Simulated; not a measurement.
Start of a relaxation, F put at a bridge Ti-O site (TiO2, P4_2/mnm (No. 136), (1 0 0) face):

```yaml
crystal:
  lattice:
    - [2.93899, 0.00000, 0.00000]
    - [0.00000, 4.59125, 0.00000]
    - [0.00000, 0.00000, 25.38699]
  atoms:
    - { symbol: O, position: [0.50000, 0.19556, 0.33482] }
    - { symbol: Ti, position: [0.00000, 0.00000, 0.37018] }
    - { symbol: O, position: [0.50000, 0.80444, 0.40555] }
    - { symbol: O, position: [0.00000, 0.30444, 0.42524] }
    - { symbol: Ti, position: [0.50000, 0.48901, 0.46061] }
    - { symbol: O, position: [0.00000, 0.70806, 0.49499] }
    - { symbol: O, position: [0.50000, 0.23155, 0.51766] }
    - { symbol: Ti, position: [0.00000, 0.97512, 0.54891] }
    - { symbol: O, position: [0.50000, 0.86879, 0.58774] }
    - { symbol: F, position: [0.75000, 0.42196, 0.54913] }
```

All numbers below come from DFT PBEsol, scalar-relativistic, plane waves, PAW. Settings: cutoff 420 eV, Γ-centred mesh 9×6×1 on the computed 10-atom cell, Gaussian smearing of 0.05 eV; collinear spin from starting moments 0 0 0 0 0 0 0 0 0 1 μB. The cell repeats along c with a dipole correction in the vacuum.

Atoms 1, 2, 3, 4 (counted from 1) are held. The cell is fixed. Force threshold 0.03 eV/Å.

Question: Where does it end?

Answer: The energy falls by 4.654 eV in 15 steps, to:

```xyz
10
Lattice="2.9390 0.0000 0.0000 0.0000 4.5912 0.0000 0.0000 0.0000 25.3870" Properties=species:S:1:pos:R:3 pbc="T T T"
O     1.4695    0.8979    8.5000
Ti    0.0000    0.0000    9.3979
O     1.4695    3.6934   10.2957
O     0.0000    1.3978   10.7956
Ti    1.4743    2.2616   11.8458
O     0.0010    3.2126   12.5885
O     1.4703    0.9261   13.0898
Ti    0.0034   -0.0222   14.2522
O     1.4729    3.6612   14.8401
F     2.9437    1.2954   15.4144
```

The end is the local minimum or symmetric point that this start leads to. The slab is only 6.4 Å thick, so the energy isn't converged with thickness.

Cost: 1 run of about 50 core-minutes, on Arm Neoverse V1 (shared hosts).